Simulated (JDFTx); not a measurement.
# YS (Fm-3m) in JDFTx: reference runs

Reference runs on YS: the cell as given and a disturbed copy.

All numbers are computed with JDFTx 1.7.0 (patched build); they aren't measurements. Logs are shortened: lines on timing, memory, paths and dates and some standing lists are left out, and cuts for length are marked. The log counts tension as positive stress, the text compression.

### Step 1. The structure

Symmetry: Fm-3m, No. 225, cubic system. The conventional cell has a = 5.487 Å, b = 5.487 Å, c = 5.487 Å, α = 90.00°, β = 90.00°, γ = 90.00°. Y (site symmetry m-3m) has 6 S at 2.74 Å as nearest neighbours. Around S (site symmetry m-3m) lie 6 Y at 2.74 Å.

### Step 2. Single point, PBEsol

YS.in

```
lattice \
    0.0000000000     5.1847470818     5.1847470818 \
    5.1847470818     0.0000000000     5.1847470818 \
    5.1847470818     5.1847470818     0.0000000000
coords-type Lattice
ion Y      0.5000000000     0.5000000000     0.5000000000 1
ion S      0.0000000000     0.0000000000     0.0000000000 1

ion-species pseudo/Y.upf
ion-species pseudo/S.upf
elec-cutoff 36 288
elec-ex-corr gga-PBEsol
kpoint-folding 8 8 8
elec-smearing Fermi 0.0018374661
elec-n-bands 14
electronic-SCF nIterations 100 energyDiffThreshold 1e-09
electronic-minimize nIterations 30 energyDiffThreshold 1e-7
converge-empty-states yes
forces-output-coords Cartesian

dump-name run.$VAR
dump End Ecomponents EigStats BandEigs Kpoints Forces Stress
```

Potentials or basis: PseudoDojo-SR-PBEsol-0.4.1-standard with smoothed tails.

Started as:

```bash
$ jdftx -c 1 -i YS.in -o YS.out
```

The log of the run:

```text
*************** JDFTx 1.7.0 (patched build) ***************

Input parsed successfully to the following command list (including defaults):
[... the input with its defaults ...]

---------- Setting up symmetries ----------

Found 48 point-group symmetries of the bravais lattice
Found 48 space-group symmetries with basis
Applied RMS atom displacement 0 bohrs to make symmetries exact.

---------- Initializing the Grid ----------
R =
[            0      5.18475      5.18475  ]
[      5.18475            0      5.18475  ]
[      5.18475      5.18475            0  ]
unit cell volume = 278.749
G =
[   -0.60593    0.60593    0.60593  ]
[    0.60593   -0.60593    0.60593  ]
[    0.60593    0.60593   -0.60593  ]
Minimum fftbox size, Smin = [  60  60  60  ]
Chosen fftbox size, S = [  60  60  60  ]

---------- Initializing tighter grid for wavefunction operations ----------
R =
[            0      5.18475      5.18475  ]
[      5.18475            0      5.18475  ]
[      5.18475      5.18475            0  ]
unit cell volume = 278.749
G =
[   -0.60593    0.60593    0.60593  ]
[    0.60593   -0.60593    0.60593  ]
[    0.60593    0.60593   -0.60593  ]
Minimum fftbox size, Smin = [  40  40  40  ]
Chosen fftbox size, S = [  40  40  40  ]

---------- Exchange Correlation functional ----------
Initalized PBEsol GGA exchange.
Initalized PBEsol GGA correlation.

---------- Setting up pseudopotentials ----------
Width of ionic core gaussian charges (only for fluid interactions / plotting) set to 0

Reading pseudopotential file 'pseudo/Y.upf':
  'Y' pseudopotential, 'PBESOL' functional
  Generated using ONCVPSP code by D. R. Hamann
  11 valence electrons, 4 orbitals, 6 projectors, 1001 radial grid points, with lMax = 2
    4S    l: 0   occupation:  2.0   eigenvalue: -1.762145
    4P    l: 1   occupation:  6.0   eigenvalue: -1.024844
    4D    l: 2   occupation:  1.0   eigenvalue: -0.092844
    5S    l: 0   occupation:  2.0   eigenvalue: -0.151414
  Core radius for overlap checks: 1.53 bohrs.

Reading pseudopotential file 'pseudo/S.upf':
  'S' pseudopotential, 'PBESOL' functional
  Generated using ONCVPSP code by D. R. Hamann
  6 valence electrons, 2 orbitals, 6 projectors, 1001 radial grid points, with lMax = 2
    3S    l: 0   occupation:  2.0   eigenvalue: -0.631879
    3P    l: 1   occupation:  4.0   eigenvalue: -0.256451
  Core radius for overlap checks: 1.58 bohrs.

Initialized 2 species with 2 total atoms.

Folded 1 k-points by 8x8x8 to 512 k-points.

---------- Setting up k-points, bands, fillings ----------
Reduced to 29 k-points under symmetry.
Computing the number of bands and number of electrons
Calculating initial fillings.
nElectrons:  17.000000   nBands: 14   nStates: 29

----- Setting up reduced wavefunction bases (one per k-point) -----
average nbasis = 2875.775 , ideal nbasis = 2875.812

---------- Setting up ewald sum ----------
Optimum gaussian width for ewald sums = 2.354822 bohr.
Real space sum over 1331 unit cells with max indices [  5  5  5  ]
Reciprocal space sum over 2197 terms with max indices [  6  6  6  ]

---------- Allocating electronic variables ----------
Initializing wave functions:  linear combination of atomic orbitals
Y pseudo-atom occupations:   s ( 2 2 )  p ( 6 )  d ( 1 )
S pseudo-atom occupations:   s ( 2 )  p ( 4 )
	FillingsUpdate:  mu: +0.483519369  nElectrons: 17.000000
LCAOMinimize: Iter:   0  F: -48.9245172407051143  |grad|_K:  2.258e-03  alpha:  1.000e+00
	FillingsUpdate:  mu: +0.489239972  nElectrons: 17.000000
LCAOMinimize: Iter:   1  F: -48.9327867248470980  |grad|_K:  2.372e-04  alpha:  4.346e-01  linmin: -4.106e-01  cgtest:  8.485e-01
LCAOMinimize: Encountered beta<0, resetting CG.
[... 6 lines of inner loops ...]
LCAOMinimize: Iter:   4  F: -48.9329010351102340  |grad|_K:  3.536e-07  alpha:  7.373e-01  linmin: -2.739e-04  cgtest:  6.203e-04
	FillingsUpdate:  mu: +0.489415268  nElectrons: 17.000000
LCAOMinimize: Iter:   5  F: -48.9329010353605582  |grad|_K:  2.917e-09  alpha:  6.144e-01  linmin:  2.744e-02  cgtest: -1.300e-01
LCAOMinimize: Converged (|Delta F|<1.000000e-06 for 2 iters).

-------- Electronic minimization -----------
Will mix electronic density at each iteration.
	FillingsUpdate:  mu: +0.489415268  nElectrons: 17.000000
	FillingsUpdate:  mu: +0.464894882  nElectrons: 17.000000
SCF: Cycle:  0   F: -48.981101647493588   dF: -4.820e-02   |Residual|: 5.456e-02   |deigs|: 2.657e-02
	FillingsUpdate:  mu: +0.461341504  nElectrons: 17.000000
SCF: Cycle:  1   F: -48.983907020568388   dF: -2.805e-03   |Residual|: 2.530e-02   |deigs|: 8.674e-03
	FillingsUpdate:  mu: +0.458747378  nElectrons: 17.000000
SCF: Cycle:  2   F: -48.984439818733243   dF: -5.328e-04   |Residual|: 5.571e-03   |deigs|: 6.876e-03
	FillingsUpdate:  mu: +0.458437934  nElectrons: 17.000000
SCF: Cycle:  3   F: -48.984469104492796   dF: -2.929e-05   |Residual|: 2.078e-03   |deigs|: 8.875e-04
	FillingsUpdate:  mu: +0.458328637  nElectrons: 17.000000
SCF: Cycle:  4   F: -48.984471731256399   dF: -2.627e-06   |Residual|: 3.646e-04   |deigs|: 2.996e-04
	FillingsUpdate:  mu: +0.458373605  nElectrons: 17.000000
SCF: Cycle:  5   F: -48.984472282673359   dF: -5.514e-07   |Residual|: 8.339e-05   |deigs|: 1.292e-04
	FillingsUpdate:  mu: +0.458370399  nElectrons: 17.000000
SCF: Cycle:  6   F: -48.984472441426220   dF: -1.588e-07   |Residual|: 4.169e-05   |deigs|: 6.788e-05
	FillingsUpdate:  mu: +0.458366646  nElectrons: 17.000000
SCF: Cycle:  7   F: -48.984472492495023   dF: -5.107e-08   |Residual|: 1.130e-05   |deigs|: 4.217e-05
	FillingsUpdate:  mu: +0.458364678  nElectrons: 17.000000
SCF: Cycle:  8   F: -48.984472507122582   dF: -1.463e-08   |Residual|: 6.311e-06   |deigs|: 2.655e-05
	FillingsUpdate:  mu: +0.458365091  nElectrons: 17.000000
SCF: Cycle:  9   F: -48.984472513871097   dF: -6.749e-09   |Residual|: 1.739e-06   |deigs|: 2.682e-05
	FillingsUpdate:  mu: +0.458364992  nElectrons: 17.000000
SCF: Cycle: 10   F: -48.984472515391033   dF: -1.520e-09   |Residual|: 1.609e-06   |deigs|: 1.995e-05
	FillingsUpdate:  mu: +0.458364743  nElectrons: 17.000000
SCF: Cycle: 11   F: -48.984472516235648   dF: -8.446e-10   |Residual|: 7.277e-07   |deigs|: 2.784e-05
	FillingsUpdate:  mu: +0.458364665  nElectrons: 17.000000
SCF: Cycle: 12   F: -48.984472516407180   dF: -1.715e-10   |Residual|: 4.419e-07   |deigs|: 9.496e-06
SCF: Converged (|Delta E|<1.000000e-09 for 2 iters).

Setting wave functions to eigenvectors of Hamiltonian
Converging empty states (this may take a while): |deigs|: 1.559e-04

# Stress tensor in Cartesian coordinates [Eh/a0^3]:
[  4.82655e-05            0            0  ]
[            0  4.82655e-05            0  ]
[            0            0  4.82655e-05  ]

# Ionic positions in lattice coordinates:
ion Y   0.500000000000000   0.500000000000000   0.500000000000000 1
ion S   0.000000000000000   0.000000000000000   0.000000000000000 1

# Forces in Cartesian coordinates:
force Y   0.000000000000000  -0.000000000000000  -0.000000000000000 1
force S   0.000000000000000   0.000000000000000   0.000000000000000 1

# Energy components:
   Eewald =      -41.6446584958532569
       EH =        6.5826496094272002
     Eloc =      -27.0104590189663867
      Enl =        5.7345506253068388
      Exc =      -11.1632522871890636
 Exc_core =        2.9713174124362967
       KE =       15.5457272613917965
-------------------------------------
     Etot =      -48.9841248934465838
       TS =        0.0003476229605981
-------------------------------------
        F =      -48.9844725164071804

IonicMinimize: Iter:   0  F: -48.984472516407180  |grad|_K:        nan
IonicMinimize: None of the convergence criteria satisfied after 0 iterations.

#--- Lowdin population analysis ---
# oxidation-state Y +0.284
# oxidation-state S -0.202

Dumping 'run.eigStats' ...
	eMin: -1.131146 at state 0 ( [ +0.000000 +0.000000 +0.000000 ] spin 0 )
	HOMO: +0.457310 at state 1 ( [ +0.000000 +0.000000 +0.125000 ] spin 0 )
	mu  : +0.458365
	LUMO: +0.458385 at state 7 ( [ +0.000000 +0.125000 +0.375000 ] spin 0 )
	eMax: +0.740826 at state 28 ( [ +0.250000 +0.500000 -0.250000 ] spin 0 )
	HOMO-LUMO gap: +0.001075
	Optical gap  : +0.005450 at state 1 ( [ +0.000000 +0.000000 +0.125000 ] spin 0 )
Done!
```

Run time: 56 s. Hardware: 1 thread of Arm Neoverse V2, shared host; peak memory 0.12 GiB.

What came out:

```
Free energy            : -1332.9354 eV
Pressure               : -1.4 GPa
Band gap on the k mesh : none (metal or under the smearing width)
Loewdin charges        : Y +0.28; S -0.20 e
```

### Step 3. Single point, PBEsol (atoms moved at random, drawn with an rms of 0.05 Å)

YS.in: that of step 2 with these lines changed.

```diff
@@ -5,4 +5,4 @@
 coords-type Lattice
-ion Y      0.5000000000     0.5000000000     0.5000000000 1
-ion S      0.0000000000     0.0000000000     0.0000000000 1
+ion Y      0.4979450000     0.5009030000     0.4903170000 1
+ion S     -0.0098570000     0.0101250000     0.0042890000 1
```

Potentials or basis: PseudoDojo-SR-PBEsol-0.4.1-standard with smoothed tails.

Started as:

```bash
$ jdftx -c 1 -i YS.in -o YS.out
```

The log of the run:

```text
*************** JDFTx 1.7.0 (patched build) ***************

Input parsed successfully to the following command list (including defaults):
[... the input with its defaults ...]

---------- Setting up symmetries ----------

Found 48 point-group symmetries of the bravais lattice
Found 1 space-group symmetries with basis
Applied RMS atom displacement 0 bohrs to make symmetries exact.

---------- Initializing the Grid ----------
R =
[            0      5.18475      5.18475  ]
[      5.18475            0      5.18475  ]
[      5.18475      5.18475            0  ]
unit cell volume = 278.749
G =
[   -0.60593    0.60593    0.60593  ]
[    0.60593   -0.60593    0.60593  ]
[    0.60593    0.60593   -0.60593  ]
Minimum fftbox size, Smin = [  60  60  60  ]
Chosen fftbox size, S = [  60  60  60  ]

---------- Initializing tighter grid for wavefunction operations ----------
R =
[            0      5.18475      5.18475  ]
[      5.18475            0      5.18475  ]
[      5.18475      5.18475            0  ]
unit cell volume = 278.749
G =
[   -0.60593    0.60593    0.60593  ]
[    0.60593   -0.60593    0.60593  ]
[    0.60593    0.60593   -0.60593  ]
Minimum fftbox size, Smin = [  40  40  40  ]
Chosen fftbox size, S = [  40  40  40  ]

---------- Exchange Correlation functional ----------
Initalized PBEsol GGA exchange.
Initalized PBEsol GGA correlation.

---------- Setting up pseudopotentials ----------
Width of ionic core gaussian charges (only for fluid interactions / plotting) set to 0

Reading pseudopotential file 'pseudo/Y.upf':
  'Y' pseudopotential, 'PBESOL' functional
  Generated using ONCVPSP code by D. R. Hamann
  11 valence electrons, 4 orbitals, 6 projectors, 1001 radial grid points, with lMax = 2
    4S    l: 0   occupation:  2.0   eigenvalue: -1.762145
    4P    l: 1   occupation:  6.0   eigenvalue: -1.024844
    4D    l: 2   occupation:  1.0   eigenvalue: -0.092844
    5S    l: 0   occupation:  2.0   eigenvalue: -0.151414
  Core radius for overlap checks: 1.53 bohrs.

Reading pseudopotential file 'pseudo/S.upf':
  'S' pseudopotential, 'PBESOL' functional
  Generated using ONCVPSP code by D. R. Hamann
  6 valence electrons, 2 orbitals, 6 projectors, 1001 radial grid points, with lMax = 2
[... 34 lines left out ...]
	FillingsUpdate:  mu: +0.492457972  nElectrons: 17.000000
LCAOMinimize: Iter:   5  F: -48.9317934591356902  |grad|_K:  2.153e-08  alpha:  5.988e-01  linmin:  6.533e-03  cgtest: -2.536e-02
LCAOMinimize: Converged (|Delta F|<1.000000e-06 for 2 iters).

-------- Electronic minimization -----------
Will mix electronic density at each iteration.
	FillingsUpdate:  mu: +0.492457972  nElectrons: 17.000000
	FillingsUpdate:  mu: +0.465172474  nElectrons: 17.000000
SCF: Cycle:  0   F: -48.980369159231607   dF: -4.858e-02   |Residual|: 5.499e-02   |deigs|: 2.709e-02
	FillingsUpdate:  mu: +0.461292556  nElectrons: 17.000000
SCF: Cycle:  1   F: -48.983295194556455   dF: -2.926e-03   |Residual|: 2.550e-02   |deigs|: 8.534e-03
	FillingsUpdate:  mu: +0.458622344  nElectrons: 17.000000
SCF: Cycle:  2   F: -48.983845945050405   dF: -5.508e-04   |Residual|: 5.821e-03   |deigs|: 6.907e-03
	FillingsUpdate:  mu: +0.458249355  nElectrons: 17.000000
SCF: Cycle:  3   F: -48.983878860231265   dF: -3.292e-05   |Residual|: 2.247e-03   |deigs|: 9.866e-04
	FillingsUpdate:  mu: +0.458125349  nElectrons: 17.000000
SCF: Cycle:  4   F: -48.983881954609302   dF: -3.094e-06   |Residual|: 3.411e-04   |deigs|: 2.629e-04
	FillingsUpdate:  mu: +0.458164023  nElectrons: 17.000000
SCF: Cycle:  5   F: -48.983883108644733   dF: -1.154e-06   |Residual|: 7.728e-05   |deigs|: 1.179e-04
	FillingsUpdate:  mu: +0.458163165  nElectrons: 17.000000
SCF: Cycle:  6   F: -48.983883440907810   dF: -3.323e-07   |Residual|: 4.662e-05   |deigs|: 3.568e-05
	FillingsUpdate:  mu: +0.458157898  nElectrons: 17.000000
SCF: Cycle:  7   F: -48.983883575113360   dF: -1.342e-07   |Residual|: 1.178e-05   |deigs|: 3.695e-05
	FillingsUpdate:  mu: +0.458156343  nElectrons: 17.000000
SCF: Cycle:  8   F: -48.983883612980755   dF: -3.787e-08   |Residual|: 6.402e-06   |deigs|: 2.961e-05
	FillingsUpdate:  mu: +0.458155936  nElectrons: 17.000000
SCF: Cycle:  9   F: -48.983883628769128   dF: -1.579e-08   |Residual|: 2.829e-06   |deigs|: 2.812e-05
	FillingsUpdate:  mu: +0.458155733  nElectrons: 17.000000
SCF: Cycle: 10   F: -48.983883633492724   dF: -4.724e-09   |Residual|: 1.376e-06   |deigs|: 2.469e-05
	FillingsUpdate:  mu: +0.458155503  nElectrons: 17.000000
SCF: Cycle: 11   F: -48.983883635541694   dF: -2.049e-09   |Residual|: 8.873e-07   |deigs|: 2.691e-05
	FillingsUpdate:  mu: +0.458155321  nElectrons: 17.000000
SCF: Cycle: 12   F: -48.983883636139829   dF: -5.981e-10   |Residual|: 1.542e-07   |deigs|: 2.499e-05
	FillingsUpdate:  mu: +0.458155328  nElectrons: 17.000000
SCF: Cycle: 13   F: -48.983883636450138   dF: -3.103e-10   |Residual|: 5.878e-07   |deigs|: 2.242e-05
SCF: Converged (|Delta E|<1.000000e-09 for 2 iters).

Setting wave functions to eigenvectors of Hamiltonian
Converging empty states (this may take a while): |deigs|: 2.465e-04

# Stress tensor in Cartesian coordinates [Eh/a0^3]:
[  2.87119e-05  1.07604e-06  2.47661e-07  ]
[  1.07604e-06   4.7381e-05  6.85384e-08  ]
[  2.47661e-07  6.85384e-08  4.87442e-05  ]

# Ionic positions in lattice coordinates:
ion Y   0.497945000000000   0.500903000000000   0.490317000000000 1
ion S  -0.009857000000000   0.010125000000000   0.004289000000000 1

# Forces in Cartesian coordinates:
force Y   0.009150859416487   0.002389030966659   0.000548394220258 1
force S  -0.009151204695072  -0.002387945572632  -0.000548473076774 1

# Energy components:
   Eewald =      -41.6369432506663273
       EH =        6.5906099405553116
     Eloc =      -27.0282038512084739
      Enl =        5.7348700458258666
      Exc =      -11.1640599855589517
 Exc_core =        2.9713173734643745
       KE =       15.5488842322950482
-------------------------------------
     Etot =      -48.9835254952931507
       TS =        0.0003581411569886
-------------------------------------
        F =      -48.9838836364501375

IonicMinimize: Iter:   0  F: -48.983883636450138  |grad|_K:  5.470e-03
IonicMinimize: None of the convergence criteria satisfied after 0 iterations.

#--- Lowdin population analysis ---
# oxidation-state Y +0.282
# oxidation-state S -0.200

Dumping 'run.eigStats' ...
	eMin: -1.131004 at state 0 ( [ +0.000000 +0.000000 +0.000000 ] spin 0 )
	HOMO: +0.458020 at state 37 ( [ +0.125000 +0.000000 +0.375000 ] spin 0 )
	mu  : +0.458155
	LUMO: +0.458164 at state 83 ( [ +0.125000 -0.250000 +0.125000 ] spin 0 )
	eMax: +0.740150 at state 150 ( [ +0.250000 -0.250000 +0.500000 ] spin 0 )
	HOMO-LUMO gap: +0.000144
	Optical gap  : +0.005505 at state 43 ( [ +0.125000 +0.125000 +0.125000 ] spin 0 )
Done!
```

Run time: 8.2 min. Hardware: 1 thread of Arm Neoverse V2, shared host; peak memory 0.63 GiB.

Results:

| Quantity | Value |
| --- | --- |
| Free energy | -1332.9194 eV |
| Pressure | -1.2 GPa |
| Largest force | 0.487 eV/Å |
| Band gap on the k mesh | none (metal or under the smearing width) |
| Loewdin charges | Y +0.28; S -0.20 e |

Forces on the atoms (eV/Å):
```
Y    0.471  0.123  0.028
S   -0.471 -0.123 -0.028
```

Stress tensor (GPa, compression positive):
```
-0.84 -0.03 -0.01
-0.03 -1.39  0.00
-0.01  0.00 -1.43
```

Levels at points of the mesh, in eV from the Fermi level:
```tsv
k point	band 4	band 5	band 6	band 7	band 8	band 9	band 10	band 11	band 12	band 13
(0.00, 0.00, 0.00)	-23.20	-15.07	-3.39	-3.39	-3.39	-0.18	-0.16	-0.16	0.66	0.70
(0.00, 0.00, 0.50)	-23.24	-13.75	-7.11	-5.24	-5.23	1.98	2.72	2.81	2.82	5.79
(0.00, 0.50, 0.00)	-23.24	-13.75	-7.11	-5.24	-5.23	1.98	2.71	2.81	2.82	5.77
(0.00, 0.50, 0.50)	-23.33	-14.44	-5.50	-4.09	-4.08	-2.35	1.92	3.19	3.85	3.85
(0.50, 0.00, 0.00)	-23.24	-13.75	-7.11	-5.24	-5.23	1.98	2.71	2.81	2.82	5.77
(0.50, 0.00, 0.50)	-23.33	-14.44	-5.51	-4.12	-4.09	-2.31	1.92	3.18	3.85	3.86
(0.50, 0.50, 0.00)	-23.33	-14.44	-5.51	-4.12	-4.09	-2.31	1.92	3.18	3.85	3.86
(0.50, 0.50, 0.50)	-23.24	-13.75	-7.11	-5.24	-5.24	1.99	2.72	2.81	2.81	5.80
```
